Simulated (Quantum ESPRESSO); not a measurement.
# BeCo (Pm-3m) in Quantum ESPRESSO: convergence with wavefunction cutoff

Aim: find how far wavefunction cutoff must go before the results for BeCo settle, at PBE. This setting moves, with any that are tied to it; all else stays.

Program: Quantum ESPRESSO 7.5. These are calculated values, not measurements. Logs are shortened: lines on timing, memory, paths and dates and some standing lists are left out, and cuts for length are marked.

**1. Starting point**

Symmetry: Pm-3m, No. 221, cubic system. The conventional cell has a = 2.606 Å, b = 2.606 Å, c = 2.606 Å, α = 90.00°, β = 90.00°, γ = 90.00°. Around Co (site symmetry m-3m) lie 8 Be at 2.26 Å. Around Be (site symmetry m-3m) lie 8 Co at 2.26 Å.

**2. With wavefunction cutoff 38 Ry**

pw.in

```
&CONTROL
  calculation = 'scf'
  prefix = 'pwscf'
  outdir = './tmp'
  pseudo_dir = './pseudo'
  tprnfor = .true.
  tstress = .true.
  disk_io = 'nowf'
/
&SYSTEM
  ibrav = 0
  nat = 2
  ntyp = 2
  ecutwfc = 38
  nbnd = 20
  occupations = 'smearing'
  smearing = 'fd'
  degauss = 0.00999582
  nspin = 2
  starting_magnetization(1) = 0.1176
  starting_magnetization(2) = 0
/
&ELECTRONS
  conv_thr = 4d-10
  electron_maxstep = 120
  mixing_beta = 0.3
/
ATOMIC_SPECIES
Co    58.9332 Co.upf
Be     9.0122 Be.upf
CELL_PARAMETERS angstrom
   2.6060000000    0.0000000000    0.0000000000
   0.0000000000    2.6060000000    0.0000000000
   0.0000000000    0.0000000000    2.6060000000
ATOMIC_POSITIONS crystal
Co     0.5000000000    0.5000000000    0.5000000000
Be     0.0000000000    0.0000000000    0.0000000000
K_POINTS automatic
10 10 10 0 0 0
```

Potentials or basis: PseudoDojo 0.5 SR PBE standard.

The run is started by

```
$ OMP_NUM_THREADS=1 pw.x -in pw.in > pw.out
```

pw.out:

```text
This program is part of the open-source Quantum ESPRESSO suite
     for quantum simulation of materials; please cite
         "P. Giannozzi et al., J. Phys.:Condens. Matter 21 395502 (2009);
         "P. Giannozzi et al., J. Phys.:Condens. Matter 29 465901 (2017);
         "P. Giannozzi et al., J. Chem. Phys. 152 154105 (2020);
     in publications or presentations arising from this work. More details at

     Message from routine setup:
     using ibrav=0 with symmetry is DISCOURAGED, use correct ibrav instead

     G-vector sticks info
     --------------------
     sticks:   dense  smooth     PW     G-vecs:    dense   smooth      PW
     Sum         293     293    101                 3791     3791     751

     Using Slab Decomposition

     bravais-lattice index     =            0
     lattice parameter (alat)  =       4.9246  a.u.
     unit-cell volume          =     119.4318 (a.u.)^3
     number of atoms/cell      =            2
     number of atomic types    =            2
     number of electrons       =        21.00
     number of Kohn-Sham states=           20
     kinetic-energy cutoff     =      38.0000  Ry
     charge density cutoff     =     152.0000  Ry
     scf convergence threshold =      4.0E-10
     mixing beta               =       0.3000
     number of iterations used =            8  plain     mixing
     Exchange-correlation= PBE
                           (   1   4   3   4   0   0   0)

     celldm(1)=   4.924626  celldm(2)=   0.000000  celldm(3)=   0.000000
     celldm(4)=   0.000000  celldm(5)=   0.000000  celldm(6)=   0.000000

     crystal axes: (cart. coord. in units of alat)
               a(1) = (   1.000000   0.000000   0.000000 )
               a(2) = (   0.000000   1.000000   0.000000 )
               a(3) = (   0.000000   0.000000   1.000000 )

     reciprocal axes: (cart. coord. in units 2 pi/alat)
               b(1) = (  1.000000  0.000000  0.000000 )
               b(2) = (  0.000000  1.000000  0.000000 )
               b(3) = (  0.000000  0.000000  1.000000 )

     PseudoPot. # 1 for Co read from file:
     Co.upf
     Pseudo is Norm-conserving + core correction, Zval = 17.0
     Generated using ONCVPSP code by D. R. Hamann
     Using radial grid of 1388 points,  6 beta functions with:
                l(1) =   0
                l(2) =   0
                l(3) =   1
                l(4) =   1
                l(5) =   2
                l(6) =   2

     PseudoPot. # 2 for Be read from file:
     Be.upf
     Pseudo is Norm-conserving, Zval =  4.0
     Generated using ONCVPSP code by D. R. Hamann
     Using radial grid of 1358 points,  4 beta functions with:
                l(1) =   0
                l(2) =   0
                l(3) =   1
                l(4) =   1

     atomic species   valence    mass     pseudopotential
     Co               17.00    58.93320     Co( 1.00)
     Be                4.00     9.01220     Be( 1.00)

     Starting magnetic structure
     atomic species   magnetization
     Co              0.118
     Be              0.000

     48 Sym. Ops., with inversion, found

   Cartesian axes

     site n.     atom                  positions (alat units)
         1        Co     tau(   1) = (   0.5000000   0.5000000   0.5000000  )
         2        Be     tau(   2) = (   0.0000000   0.0000000   0.0000000  )

     number of k points=    56  Fermi-Dirac smearing, width (Ry)=  0.0100
                       cart. coord. in units 2pi/alat
        k(    1) = (   0.0000000   0.0000000   0.0000000), wk =   0.0010000
        k(    2) = (   0.0000000   0.0000000   0.1000000), wk =   0.0060000
        k(    3) = (   0.0000000   0.0000000   0.2000000), wk =   0.0060000
        k(    4) = (   0.0000000   0.0000000   0.3000000), wk =   0.0060000
        k(    5) = (   0.0000000   0.0000000   0.4000000), wk =   0.0060000
        k(    6) = (   0.0000000   0.0000000  -0.5000000), wk =   0.0030000
[... 48 lines left out ...]
        k(   55) = (   0.4000000  -0.5000000  -0.5000000), wk =   0.0060000
        k(   56) = (  -0.5000000  -0.5000000  -0.5000000), wk =   0.0010000

     Dense  grid:     3791 G-vectors     FFT dimensions: (  20,  20,  20)

     Check: negative core charge=   -0.000344
     Generating pointlists ...
     new r_m :   0.3572 (alat units)  1.7593 (a.u.) for type    1
     new r_m :   0.3572 (alat units)  1.7593 (a.u.) for type    2

     Initial potential from superposition of free atoms

     starting charge      20.9995, renormalised to      21.0000
     Starting wfcs are   12 randomized atomic wfcs +    8 random wfcs

     Self-consistent Calculation

     iteration #  1     ecut=    38.00 Ry     beta= 0.30
     Davidson diagonalization with overlap
     ethr =  1.00E-02,  avg # of iterations =  5.7

     total energy              =    -328.69389130 Ry
     estimated scf accuracy    <       3.60095821 Ry

     total magnetization       =     0.83 Bohr mag/cell
     absolute magnetization    =     0.96 Bohr mag/cell

     iteration #  2     ecut=    38.00 Ry     beta= 0.30
     Davidson diagonalization with overlap
     ethr =  1.00E-02,  avg # of iterations =  2.0

     total energy              =    -329.38682973 Ry
     estimated scf accuracy    <       0.61640046 Ry

     total magnetization       =     0.53 Bohr mag/cell
     absolute magnetization    =     0.69 Bohr mag/cell

     iteration #  3     ecut=    38.00 Ry     beta= 0.30
     Davidson diagonalization with overlap
     ethr =  2.94E-03,  avg # of iterations =  1.0

     total energy              =    -329.38612777 Ry
     estimated scf accuracy    <       0.12436497 Ry

     total magnetization       =     0.69 Bohr mag/cell
     absolute magnetization    =     0.83 Bohr mag/cell

     iteration #  4     ecut=    38.00 Ry     beta= 0.30
     Davidson diagonalization with overlap
     ethr =  5.92E-04,  avg # of iterations =  2.0

     total energy              =    -329.40135815 Ry
     estimated scf accuracy    <       0.00626526 Ry

     total magnetization       =     0.59 Bohr mag/cell
     absolute magnetization    =     0.72 Bohr mag/cell

     iteration #  5     ecut=    38.00 Ry     beta= 0.30
     Davidson diagonalization with overlap
     ethr =  2.98E-05,  avg # of iterations =  1.7

     total energy              =    -329.40212195 Ry
     estimated scf accuracy    <       0.00328157 Ry

     total magnetization       =     0.58 Bohr mag/cell
     absolute magnetization    =     0.71 Bohr mag/cell

     iteration #  6     ecut=    38.00 Ry     beta= 0.30
     Davidson diagonalization with overlap
     ethr =  1.56E-05,  avg # of iterations =  1.2

     total energy              =    -329.40245247 Ry
     estimated scf accuracy    <       0.00067262 Ry

     total magnetization       =     0.52 Bohr mag/cell
     absolute magnetization    =     0.63 Bohr mag/cell

     iteration #  7     ecut=    38.00 Ry     beta= 0.30
     Davidson diagonalization with overlap
     ethr =  3.20E-06,  avg # of iterations =  1.6

     total energy              =    -329.40258784 Ry
     estimated scf accuracy    <       0.00009973 Ry

     total magnetization       =     0.48 Bohr mag/cell
     absolute magnetization    =     0.58 Bohr mag/cell
[... 58 lines left out ...]
     total magnetization       =     0.20 Bohr mag/cell
     absolute magnetization    =     0.23 Bohr mag/cell

     iteration # 14     ecut=    38.00 Ry     beta= 0.30
     Davidson diagonalization with overlap
     ethr =  2.15E-10,  avg # of iterations =  3.0

     total energy              =    -329.40294100 Ry
     estimated scf accuracy    <       0.00000001 Ry

     total magnetization       =     0.17 Bohr mag/cell
     absolute magnetization    =     0.20 Bohr mag/cell

     iteration # 15     ecut=    38.00 Ry     beta= 0.30
     Davidson diagonalization with overlap
     ethr =  5.93E-11,  avg # of iterations =  2.9

     total energy              =    -329.40294294 Ry
     estimated scf accuracy    <          2.0E-09 Ry

     total magnetization       =     0.18 Bohr mag/cell
     absolute magnetization    =     0.21 Bohr mag/cell

     iteration # 16     ecut=    38.00 Ry     beta= 0.30
     Davidson diagonalization with overlap
     ethr =  9.33E-12,  avg # of iterations =  2.0

     total energy              =    -329.40294295 Ry
     estimated scf accuracy    <          1.3E-09 Ry

     total magnetization       =     0.18 Bohr mag/cell
     absolute magnetization    =     0.21 Bohr mag/cell

     iteration # 17     ecut=    38.00 Ry     beta= 0.30
     Davidson diagonalization with overlap
     ethr =  5.98E-12,  avg # of iterations =  2.7

     total energy              =    -329.40294216 Ry
     estimated scf accuracy    <          6.4E-10 Ry

     total magnetization       =     0.18 Bohr mag/cell
     absolute magnetization    =     0.21 Bohr mag/cell

     iteration # 18     ecut=    38.00 Ry     beta= 0.30
     Davidson diagonalization with overlap
     ethr =  3.04E-12,  avg # of iterations =  3.0

     Magnetic moment per site  (integrated on atomic sphere of radius R)
     atom   1 (R=0.357)  charge= 14.9853  magn=  0.1968
     atom   2 (R=0.357)  charge=  3.1506  magn= -0.0082

     End of self-consistent calculation

     Number of k-points >= 100: set verbosity='high' to print the bands.

     the Fermi energy is    15.3909 ev

!    total energy              =    -329.40294312 Ry
     estimated scf accuracy    <          1.0E-11 Ry
     smearing contrib. (-TS)   =      -0.00801049 Ry
     internal energy E=F+TS    =    -329.39493263 Ry

     The total energy is F=E-TS. E is the sum of the following terms:
     one-electron contribution =    -154.44490753 Ry
     hartree contribution      =      82.11756984 Ry
     xc contribution           =     -59.19694084 Ry
     ewald contribution        =    -197.87065410 Ry

     total magnetization       =     0.19 Bohr mag/cell
     absolute magnetization    =     0.22 Bohr mag/cell

     convergence has been achieved in  18 iterations

     Forces acting on atoms (cartesian axes, Ry/au):

     atom    1 type  1   force =     0.00000000    0.00000000    0.00000000
     atom    2 type  2   force =     0.00000000    0.00000000    0.00000000

     Total force =     0.000000     Total SCF correction =     0.000000

     Computing stress (Cartesian axis) and pressure

          total   stress  (Ry/bohr**3)                   (kbar)     P=   -15758.53
  -0.10712430   0.00000000   0.00000000       -15758.53        0.00        0.00
   0.00000000  -0.10712430   0.00000000            0.00   -15758.53        0.00
   0.00000000   0.00000000  -0.10712430            0.00        0.00   -15758.53

=------------------------------------------------------------------------------=
   JOB DONE.
=------------------------------------------------------------------------------=
```

It took 25 s on 1 thread of Arm Neoverse N1, shared host; peak memory 0.05 GiB.

What came out:

```yaml
Free_energy: -4481.7554 eV
Pressure: -1575.9 GPa
Band_gap_on_the_k_mesh: none (metal or under the smearing width)
Net_moment: 0.19 μB per cell
Absolute_moment: 0.22 μB per cell
Site_moments: Co +0.20; Be -0.01 μB
Valence_electrons_inside_the_program's_atomic_spheres: Co 14.99; Be 3.15
```

**3. With wavefunction cutoff 48 Ry**

pw.in: that of step 2 with these lines changed.

```diff
@@ -13,3 +13,3 @@
   ntyp = 2
-  ecutwfc = 38
+  ecutwfc = 48
   nbnd = 20
```

Potentials or basis: PseudoDojo 0.5 SR PBE standard.

The run is started by

```
$ OMP_NUM_THREADS=1 pw.x -in pw.in > pw.out
```

Run time: 49 s. Hardware: 1 thread of Arm Neoverse N1, shared host; peak memory 0.05 GiB.

Results:

* Free energy: -4525.1832 eV
* Pressure: -736.9 GPa
* Band gap on the k mesh: none (metal or under the smearing width)
* Net moment: 0.00 μB per cell
* Absolute moment: 0.00 μB per cell
* Valence electrons inside the program's atomic spheres: Co 15.13; Be 3.17

**4. With wavefunction cutoff 58 Ry**

pw.in: that of step 3 with these lines changed.

```diff
@@ -13,3 +13,3 @@
   ntyp = 2
-  ecutwfc = 48
+  ecutwfc = 58
   nbnd = 20
```

The run is started by

```
$ OMP_NUM_THREADS=1 pw.x -in pw.in > pw.out
```

It took 50 s on 1 thread of Arm Neoverse N1, shared host; peak memory 0.06 GiB.

Results:

| Property | Result |
| --- | --- |
| Free energy | -4539.9822 eV |
| Pressure | -264.8 GPa |
| Band gap on the k mesh | none (metal or under the smearing width) |
| Net moment | 0.39 μB per cell |
| Absolute moment | 0.46 μB per cell |
| Site moments | Co +0.41; Be -0.02 μB |
| Valence electrons inside the program's atomic spheres | Co 15.16; Be 3.17 |

**5. With wavefunction cutoff 67 Ry**

pw.in: that of step 4 with these lines changed.

```diff
@@ -13,3 +13,3 @@
   ntyp = 2
-  ecutwfc = 58
+  ecutwfc = 67
   nbnd = 20
```

The run is started by

```
$ OMP_NUM_THREADS=1 pw.x -in pw.in > pw.out
```

It took 56 s on 1 thread of Arm Neoverse N1, shared host; peak memory 0.07 GiB.

Results:

```yaml
Free_energy: -4543.7375 eV
Pressure: -77.5 GPa
Band_gap_on_the_k_mesh: none (metal or under the smearing width)
Net_moment: 0.35 μB per cell
Absolute_moment: 0.41 μB per cell
Site_moments: Co +0.37; Be -0.02 μB
Valence_electrons_inside_the_program's_atomic_spheres: Co 15.15; Be 3.18
```

**6. With wavefunction cutoff 77 Ry**

pw.in: that of step 5 with these lines changed.

```diff
@@ -13,3 +13,3 @@
   ntyp = 2
-  ecutwfc = 67
+  ecutwfc = 77
   nbnd = 20
```

Potentials or basis: PseudoDojo 0.5 SR PBE standard.

The run is started by

```
$ OMP_NUM_THREADS=1 pw.x -in pw.in > pw.out
```

It took 86 s on 1 thread of Arm Neoverse N1, shared host; peak memory 0.08 GiB.

It converged, with:

- Free energy: -4544.5928 eV
- Pressure: -14.5 GPa
- Band gap on the k mesh: none (metal or under the smearing width)
- Net moment: 0.37 μB per cell
- Absolute moment: 0.43 μB per cell
- Site moments: Co +0.39; Be -0.02 μB
- Valence electrons inside the program's atomic spheres: Co 15.15; Be 3.18

**7. With wavefunction cutoff 86 Ry**

pw.in: that of step 6 with these lines changed.

```diff
@@ -13,3 +13,3 @@
   ntyp = 2
-  ecutwfc = 77
+  ecutwfc = 86
   nbnd = 20
```

The run is started by

```
$ OMP_NUM_THREADS=1 pw.x -in pw.in > pw.out
```

It took 1.7 min on 1 thread of Arm Neoverse N1, shared host; peak memory 0.1 GiB.

The run converged. Its results:

| Quantity | Value |
| --- | --- |
| Free energy | -4544.6933 eV |
| Pressure | -3.3 GPa |
| Band gap on the k mesh | none (metal or under the smearing width) |
| Net moment | 0.37 μB per cell |
| Absolute moment | 0.43 μB per cell |
| Site moments | Co +0.39; Be -0.02 μB |
| Valence electrons inside the program's atomic spheres | Co 15.15; Be 3.18 |

**8. With wavefunction cutoff 96 Ry**

pw.in: that of step 7 with these lines changed.

```diff
@@ -13,3 +13,3 @@
   ntyp = 2
-  ecutwfc = 86
+  ecutwfc = 96
   nbnd = 20
```

The run is started by

```
$ OMP_NUM_THREADS=1 pw.x -in pw.in > pw.out
```

It took 80 s on 1 thread of Arm Neoverse N1, shared host; peak memory 0.11 GiB.

It converged, with:

* Free energy: -4544.7017 eV
* Pressure: -1.9 GPa
* Band gap on the k mesh: none (metal or under the smearing width)
* Net moment: 0.37 μB per cell
* Absolute moment: 0.43 μB per cell
* Site moments: Co +0.39; Be -0.02 μB
* Valence electrons inside the program's atomic spheres: Co 15.15; Be 3.18

**9. With wavefunction cutoff 115 Ry**

pw.in: that of step 8 with these lines changed.

```diff
@@ -13,3 +13,3 @@
   ntyp = 2
-  ecutwfc = 96
+  ecutwfc = 115
   nbnd = 20
```

Potentials or basis: PseudoDojo 0.5 SR PBE standard.

The run is started by

```
$ OMP_NUM_THREADS=1 pw.x -in pw.in > pw.out
```

Wall time 2.8 min (1 thread of Arm Neoverse N1, shared host); peak memory 0.14 GiB.

Results (log left out):

```
Free energy                                           : -4544.7026 eV
Pressure                                              : -1.9 GPa
Band gap on the k mesh                                : none (metal or under the smearing width)
Net moment                                            : 0.37 μB per cell
Absolute moment                                       : 0.43 μB per cell
Site moments                                          : Co +0.39; Be -0.02 μB
Valence electrons inside the program's atomic spheres : Co 15.15; Be 3.18
```

**10. With wavefunction cutoff 144 Ry**

pw.in: that of step 9 with these lines changed.

```diff
@@ -13,3 +13,3 @@
   ntyp = 2
-  ecutwfc = 115
+  ecutwfc = 144
   nbnd = 20
```

The run is started by

```
$ OMP_NUM_THREADS=1 pw.x -in pw.in > pw.out
```

Run time: 3.6 min. Hardware: 1 thread of Arm Neoverse N1, shared host; peak memory 0.18 GiB.

The run converged. Its results:

| Property | Result |
| --- | --- |
| Free energy | -4544.7037 eV |
| Pressure | -1.9 GPa |
| Band gap on the k mesh | none (metal or under the smearing width) |
| Net moment | 0.37 μB per cell |
| Absolute moment | 0.43 μB per cell |
| Site moments | Co +0.39; Be -0.02 μB |
| Valence electrons inside the program's atomic spheres | Co 15.15; Be 3.18 |

**11. The series at a glance**

```
wavefunction cutoff  energy less the tightest run, at zero smearing (meV/atom)  pressure (GPa)  absolute moment (μB)  SCF cycles  CPU time (s)  peak memory (GiB)
              38 Ry                                                   31471.95        -1575.85                  0.22          18            25               0.05
              48 Ry                                                    9757.04         -736.95                  0.00          16            49               0.05
              58 Ry                                                    2360.83         -264.81                  0.46          14            50               0.06
              67 Ry                                                     482.79          -77.48                  0.41          15            56               0.07
              77 Ry                                                      55.43          -14.49                  0.43          14            86               0.08
              86 Ry                                                       5.18           -3.30                  0.43          14           100                0.1
              96 Ry                                                       0.97           -1.88                  0.43          14            80               0.11
             115 Ry                                                       0.53           -1.87                  0.43          14           170               0.14
             144 Ry                                                       0.00           -1.86                  0.43          14           220               0.18
```

Against the tightest run, the energy stays within 1 meV/atom from 96 Ry on; the pressure stays within 0.1 GPa from 96 Ry on; the absolute moment stays within 0.02 μB from 77 Ry on. The tightest run that finished is the yardstick and may itself not be fully converged.
